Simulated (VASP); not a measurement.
A run of VASP 6.6.1:

Contents of INCAR:

```
SYSTEM = ScBi
ALGO = Normal
EDIFF = 1E-6
ENCUT = 520
GGA = PE
ISIF = 2
ISMEAR = 0
LASPH = .True.
LCHARG = .False.
LREAL = .False.
LWAVE = .False.
NBANDS = 20
NELM = 80
PREC = Accurate
SIGMA = 0.1
```

File KPOINTS:

```
k-points
0
Gamma
  6 6 6
  0 0 0
```

Contents of POSCAR:

```
ScBi
1.0
    0.0000000000      3.0120973600      3.0120973600
    3.0120973600      0.0000000000      3.0120973600
    3.0120973600      3.0120973600      0.0000000000
Sc Bi
1 1
Direct
    0.5000000000      0.5000000000      0.5000000000
    0.0000000000      0.0000000000      0.0000000000
```

Potentials or basis: VASP PAW PBE potentials, release 64 (Sc_sv, Bi_d).

Launch:

```console
$ cat potpaw_PBE.64/Sc_sv/POTCAR potpaw_PBE.64/Bi_d/POTCAR > POTCAR
$ mpirun -np 1 vasp_std > vasp.out
```

Hardware: 1 thread of Intel(R) Xeon(R) 6975P-C (Granite Rapids), with other jobs on the host.

Problem. How long does it take, and how much memory?

Solution. Run time: 7.5 s on 1 thread of Intel(R) Xeon(R) 6975P-C (Granite Rapids), with other jobs on the host, peak memory 0.17 GiB. Counts: scf iterations 14, k points 16.
